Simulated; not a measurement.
**TiSi: a faulty run and its cure**

The input below was meant for crystalline TiSi, with PBEsol, plane waves and PAW.

```yaml
crystal:
  lattice:
    - [3.798949, 0.0, 0.0]
    - [0.0, 1.806697, 2.139481]
    - [0.0, -1.806697, 2.139481]
  atoms:
    - { symbol: Ti, position: [0.0, 0.044836, 0.044836] }
    - { symbol: Si, position: [0.5, 0.556664, 0.556664] }
basis:
  ecutwfc: 420
kpoints:
  mp_grid: { grid: [12, 16, 16] }
hamiltonian:
  xc: pbesol
scf:
  occupations: { method: gaussian, width: 0.1 }
  n_extra_bands: 0
output:
  forces: true
  stress: true
  eigenvalues: true
```

Command:

```bash
dft run input.yaml --threads 1 --pin off --max-ram 2560MiB --backend cpu --events-out ev --progress --plain --runs-dir out
```

From the log:

```text
Error: inconsistent input (scf.n_extra_bands, scf.occupations.method): n_bands = 8 leaves no empty band above the 8 bands per channel that the deck's 16 electrons occupy, and the occupations search for the Fermi level (a smearing at a finite width, or tetrahedra): a level found among occupied bands alone can fill a metal as an insulator …
```

Problem. Why did this happen?

Solution. The fault is no empty bands beside a smearing. A smearing spreads electrons over states above the Fermi level, and these must be among the bands solved. The cure is more bands.

The change to the input:

```diff
 scf:
-  n_extra_bands: 0
```

Result of the mended run: a pressure of -4.46 GPa, a largest force of 0.036 eV/Å, no gap.

The mended run took 45 s on 1 thread of Intel(R) Xeon(R) Processor @ 2.50GHz (Skylake/Cascade Lake), with other jobs on the host, peak memory 0.52 GiB.